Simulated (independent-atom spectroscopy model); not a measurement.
**Data sheet for MgCr₂O₄ from an independent-atom model**

Density 4.424 g/cm³ (from a cell in the Crystallography Open Database); formula mass 192 g/mol; mass fractions Mg 12.6 %, Cr 54.1 %, O 33.3 %.

**Microprobe k-ratios.** Simulated microprobe data: single-scattering Monte Carlo (8000 tracks, Dirac elastic cross sections, Joy-Luo stopping), k-ratios against notional pure-element standards, absorption on the way out, no fluorescence or Coster-Kronig feeding. H to Be give no line. Absorption of lines under 1 keV comes from tables that are poor there, so their k-ratios are uncertain by tens of per cent; lines near an edge of the matrix are ill-defined too.

Beam 10 keV at normal incidence, take-off angle 40°.

```tsv
line	mass share (%)	k-ratio	k / mass fraction	escaping fraction	mean depth (nm)
Mg Kα	12.6	0.0951	0.75	0.67	200
Cr Kα	54.1	0.477	0.88	0.99	120
O Kα	33.3	0.322	0.97	0.70	220
```

**Electron backscattering and penetration.** Simulated by single-scattering Monte Carlo in a thick homogeneous target (6000 tracks per energy, so values carry statistical noise): Dirac partial-wave elastic cross sections of free atoms and continuous slowing down by the Joy-Luo formula, without straggling or secondary electrons. Tracks are followed down to 3 % of the beam energy or 100 eV, whichever is larger.

Beam tilt 45° from the normal.

```
beam (keV)  backscatter coefficient  mean exit energy / beam energy  depth holding 99 % of tracks (nm)  median deposition depth (nm)  radius holding 90 % of exits (nm)
        10                     0.31                            0.68                                570                           170                                380
        30                     0.30                            0.67                               3800                          1200                               2600
        50                     0.31                            0.68                               9000                          2700                               6300
```

Of two timed runs behind this (inputs of 14 atoms), the shorter needed 0.32 s of wall time and the longer 1.9 s, on one thread of Intel Xeon at 2.6 GHz. The hosts were shared with other jobs.
